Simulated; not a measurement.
GaGeTe:

```
Te Ge Ga
1.0
     2.03608    1.17553   12.00491
    -2.03608    1.17553   12.00491
     0.00000   -2.35107   12.00491
Te Ge Ga
2 2 2
Cartesian
  0.0000 0.0000 31.9222
  0.0000 0.0000 4.0925
  0.0000 0.0000 24.4095
  0.0000 0.0000 11.6053
  0.0000 0.0000 26.8456
  0.0000 0.0000 9.1691
```

The cell is a database's computed one.

* Program: an electronic-structure code
* Task: relaxation of cell and atoms
* Functional: BLYP
* Dispersion: D4
* Potentials or basis: built-in PAW
* Cutoff: 420 eV (not typed: the program's choice for these potentials)
* k mesh: 8 × 8 × 8
* Occupations: fermi-dirac, width 0.05 eV
* Spin: no spin polarisation

At the start: volume 28.73 Å³/atom.

**Question.** How do energy, volume and symmetry change on relaxing?

**Answer.** It ends after 6 steps and the volume is 27.76 Å³/atom (-3.4 %); space group R-3m (No. 166, to 0.05 Å).

Step by step:
```tsv
step	energy change (eV)	largest force (eV/Å)	volume (Å³)
1	0.0000	0.3668	172.40
2	-0.0552	0.4074	169.21
3	-0.0883	0.1144	166.22
4	-0.0908	0.0442	166.89
5	-0.0913	0.0073	166.55
6	-0.0903	0.0073	166.55
```

Final structure:
```
CELL_PARAMETERS angstrom
2.04748 1.18211 11.46846
-2.04748 1.18211 11.46846
0.00000 -2.36423 11.46846
ATOMIC_POSITIONS crystal
Te 0.88020 0.88020 0.88020
Te 0.11980 0.11980 0.11980
Ge 0.67829 0.67829 0.67829
Ge 0.32171 0.32171 0.32171
Ga 0.74948 0.74948 0.74948
Ga 0.25052 0.25052 0.25052
```

Caveat: the plane-wave basis is chosen anew once the cell has moved, so the energies of steps on either side of that aren't comparable; the PAW data sets come from PBE, with cores solved anew for the run's functional, which leaves a small shift of forces and pressure.

Time and hardware: the BLYP+D4 cell relaxation behind this (6 atoms in its input) took 64 s of wall time on 2 threads of Intel Xeon 6975P-C (Granite Rapids), with a peak memory of 0.84 GiB. Launch command: `dft run input.yaml --threads 2 --pin off --max-ram 5632MiB --backend cpu --events-out ev --progress --plain --runs-dir out`. The host was shared with other jobs. The program was a development build.
